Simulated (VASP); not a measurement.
Wanted: the native input for a VASP 6.6.1 run.

- Task: band structure
- Functional: revPBE
- Potentials or basis: VASP PAW PBE potentials, release 64 (Sm, As)
- Cutoff: 520 eV
- k mesh: 5 × 5 × 6
- Occupations: fermi-dirac, width 0.05 eV
- Spin: collinear spin, ferromagnetic start
- Starting moments: [5.0, 0.0] μB
- Further INCAR settings: ALGO = Normal; EDIFF = 1e-06

SmAs:

```xyz
2
Lattice="3.8485 0.0000 0.0000 0.0000 3.8485 0.0000 0.0000 0.0000 3.2105" Properties=species:S:1:pos:R:3 pbc="T T T"
Sm    0.0000    0.0000    0.0000
As    1.9243    1.9243    1.6052
```

The cell comes from a database or a generator and needn't be the stable form of this composition.

These files were run (other wordings do the same):

POSCAR

```
SmAs
1.0
    3.8485380000      0.0000000000      0.0000000000
    0.0000000000      3.8485380000      0.0000000000
    0.0000000000      0.0000000000      3.2104650000
Sm As
1 1
Direct
    0.0000000000      0.0000000000      0.0000000000
    0.5000000000      0.5000000000      0.5000000000
```

INCAR.step1

```
PREC = Accurate ; ENCUT = 520
EDIFF = 1E-6 ; ISMEAR = -1
SIGMA = 0.05 ; LREAL = F
LASPH = T ; NELM = 150
ALGO = Normal ; ISIF = 2
LWAVE = F ; LCHARG = T
ISPIN = 2 ; MAGMOM = 5 0
LORBIT = 11 ; LMAXMIX = 6
GGA = RE
```

KPOINTS.step1

```
Automatic mesh
0
Gamma
  5 5 6
```

INCAR.step2

```
PREC = Accurate ; ENCUT = 520
EDIFF = 1E-6 ; ISMEAR = 0
SIGMA = 0.05 ; LREAL = F
LASPH = T ; NELM = 150
ALGO = Normal ; ISIF = 2
LWAVE = F ; LCHARG = F
ISPIN = 2 ; MAGMOM = 5 0
LORBIT = 11 ; LMAXMIX = 6
GGA = RE ; ICHARG = 11
```

KPOINTS.step2

```
path GXMGZRAZ,XR,MA
20
line-mode
reciprocal
 0.0000000000  0.0000000000  0.0000000000  G
 0.0000000000  0.5000000000  0.0000000000  X

 0.0000000000  0.5000000000  0.0000000000  X
 0.5000000000  0.5000000000  0.0000000000  M

 0.5000000000  0.5000000000  0.0000000000  M
 0.0000000000  0.0000000000  0.0000000000  G

 0.0000000000  0.0000000000  0.0000000000  G
 0.0000000000  0.0000000000  0.5000000000  Z

 0.0000000000  0.0000000000  0.5000000000  Z
 0.0000000000  0.5000000000  0.5000000000  R

 0.0000000000  0.5000000000  0.5000000000  R
 0.5000000000  0.5000000000  0.5000000000  A

 0.5000000000  0.5000000000  0.5000000000  A
 0.0000000000  0.0000000000  0.5000000000  Z

 0.0000000000  0.5000000000  0.0000000000  X
 0.0000000000  0.5000000000  0.5000000000  R

 0.5000000000  0.5000000000  0.0000000000  M
 0.5000000000  0.5000000000  0.5000000000  A
```

Potentials or basis: VASP PAW PBE potentials, release 64 (Sm, As).

Launch:

```bash
$ cat potpaw_PBE.64/Sm/POTCAR potpaw_PBE.64/As/POTCAR > POTCAR
$ cp INCAR.step1 INCAR
$ cp KPOINTS.step1 KPOINTS
$ mpirun -np 1 vasp_std > vasp.out
$ cp INCAR.step2 INCAR
$ cp KPOINTS.step2 KPOINTS
$ mpirun -np 1 vasp_std > vasp.out
```

It gave:

```
Band gap along the path : none (metal or under the smearing width)
Net moment              : 5.69 μB per cell
```

Caveat: the log is that of the step along the path at fixed density, whose energy, stress, charges and moments have no meaning; the magnetic or orbital state may not be the lowest; spin-orbit coupling is left out, which moves the levels of the heavy elements; without U or exact exchange the f levels are misplaced, which can close gaps and shift moments and volumes.

Wall time 3.7 min on 1 thread of Intel(R) Xeon(R) Platinum 8488C (Sapphire Rapids), on a shared host, peak memory 0.39 GiB.
